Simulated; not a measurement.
## Ideal shear of a crystal plane in Ga₂AsP

Level of theory: DFT PBEsol, scalar-relativistic, plane waves, PAW. Settings: plane waves to 420 eV, k-mesh 7×4×3 (Γ-centred), Gaussian smearing 0.05 eV. No spin polarisation. Energies are free energies at this smearing, counted from the undisturbed cell; pressure is positive in compression.

Reference structure (as given, not relaxed at this level; it stands at -0.4 GPa, and it needn't be the usual structure):

```
Ga P As
1.0
     1.96511   -3.40367    0.00000
     1.96511   -1.13456   -6.41726
     9.82555    3.40367    0.00000
Ga P As
6 3 3
Direct
  0.33007 0.00733 0.22797
  0.66341 0.00733 0.56130
  0.99674 0.00733 0.89464
  0.66999 0.49253 0.06295
  0.00332 0.49253 0.39628
  0.33665 0.49253 0.72961
  0.83336 0.12494 0.10379
  0.16669 0.12494 0.43712
  0.50003 0.12494 0.77046
  0.16658 0.62520 0.93709
  0.49991 0.62520 0.27043
  0.83324 0.62520 0.60376
```

The cut lies on the cell's a–b face, a (0 1 -1) plane (indices in the standard cell, whose axes needn't be the Cartesian ones shown) of area 25.61 Å², between layers 1.27 Å apart. Vector c is tilted by f times 1·a + 1·b (length 8.788 Å) with the atoms' Cartesian places fixed: one unrelaxed fault a cell. The traction is dγ/du, the slope of γ against the slip u in Å.

```csv
f,γ (mJ/m²),traction (GPa)
0.0000,0,0.1
0.0833,1567,46.2
0.1667,6016,55.5
0.2500,6711,-29.6
0.3333,5656,11.4
0.4167,6066,-19.5
0.5000,3201,-39.7
0.5833,1790,-1.3
0.6667,2071,4.1
0.7500,2126,-3.7
0.8333,1582,-9.5
0.9167,722,-14.1
```

Q: Read off the first barrier and the stress needed to climb it, and compare with Frenkel's sinusoid.

A: The traction changes sign between f = 0.167 and 0.250, so by linear interpolation the first maximum lies at f = 0.221, a slip of 1.94 Å, with γ ≈ 7158 mJ/m², which stands in for the unstable fault energy γ_us, and the steepest sampled slope before it is 55.5 GPa. A sinusoid γ = γ_us sin²(πu/λ) with its maximum there has λ = 3.88 Å and a largest slope πγ_us/λ = 57.9 GPa (1 mJ/m² per Å = 0.01 GPa). The stand-in is too high: the stress and forces give a traction of 99.1 GPa across the line at this point, so it is no saddle, and slip that bends off the line crosses lower.

Q: Is there a metastable fault on this line?

A: The samples dip to a local minimum of 5656 mJ/m² at f = 0.333. If it survives relaxation and slip across the line, it is a planar fault that lets a dislocation split into partials, more widely the lower its energy (an antiphase boundary, where the slip puts unlike atoms in each other's places).

The cut is rigid; relaxing the faces lowers these energies and usually the stresses.

The gap closes along the scan, which can put kinks into the curve.

Cost: 12 runs of about 22 core-minutes in all, on Arm Neoverse V2 (shared hosts).